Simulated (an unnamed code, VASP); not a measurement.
NiH: VASP beside the unnamed code

INCAR

```
PREC = Accurate
ENCUT = 600
EDIFF = 1E-6
ISMEAR = 0
SIGMA = 0.1
LREAL = False
LASPH = True
NELM = 100
ALGO = Normal
ISIF = 3
LWAVE = False
LCHARG = False
GGA = CA
IBRION = 2
NSW = 70
EDIFFG = -0.005
```

The input KPOINTS:

```
regular mesh
0
Gamma
  20 20 20
```

The input POSCAR:

```
NiH
1.0
    0.0000000000      1.8609933599      1.8609933599
    1.8609933599      0.0000000000      1.8609933599
    1.8609933599      1.8609933599      0.0000000000
Ni H
1 1
Direct
    0.0000000000      0.0000000000      0.0000000000
    0.5000000000      0.5000000000      0.5000000000
```

Input for the unnamed code:

```yaml
crystal:
  lattice:
    - [0.0, 1.8609933599, 1.8609933599]
    - [1.8609933599, 0.0, 1.8609933599]
    - [1.8609933599, 1.8609933599, 0.0]
  atoms:
    - { symbol: Ni, position: [0.0, 0.0, 0.0] }
    - { symbol: H, position: [0.5, 0.5, 0.5] }
basis:
  ecutwfc: 420
kpoints:
  mp_grid: { grid: [20, 20, 20] }
hamiltonian:
  xc: lda
scf:
  occupations: { method: gaussian, width: 0.1 }
output:
  forces: true
  stress: true
  eigenvalues: true
relax:
  adjacent_minimum: "off"
  f_tol: 0.005
  max_steps: 50
  cell: { stress_tol: 0.05 }
```

Alike in both runs: task relaxation of cell and atoms; functional LDA; k mesh 20 × 20 × 20; occupations gaussian, width 0.1 eV; no spin polarisation.

```csv
,VASP,unnamed code
version,VASP 6.6.1,unnamed code
potentials or method,"VASP PAW LDA potentials, release 64 (Ni, H)","scalar-relativistic, plane waves, PAW"
plane-wave cutoff (eV),600,420
valence electrons in the cell,11,19
```

|  | VASP | unnamed code | unnamed code less VASP |
| --- | --- | --- | --- |
| gap on the k mesh at the Fermi level, each at its own relaxed structure (eV) | none | none | - |
| relaxed volume (Å³/atom) | 6.01 | 6.00 | -0.005 |
| relaxed cell length with the largest relative difference (Å) | 2.571 | 2.570 | -0.0007 |
| energy change over the relaxation (meV/atom) | -21 | -22 | -0.5 |

A gap of «none» marks a metal or a gap that the smearing closes. The two sets of potentials don't hold the same shells in valence.

Spin polarisation is off, so any magnetic state and its effect on volume and gap are missing.

How long it took:

- unnamed code: 20 s of wall time on 1 thread of an Intel Xeon Platinum 8488C (Sapphire Rapids), started by `dft run input.yaml --threads 1 --pin off --max-ram 2560MiB --backend cpu --events-out ev --progress --plain --runs-dir out`.

Each time is that of a single run on a host shared with other jobs, which can slow it. The unnamed code's time covers its whole relaxation, of 7 steps. The unnamed code was a development build. These times show the scale of the cost.
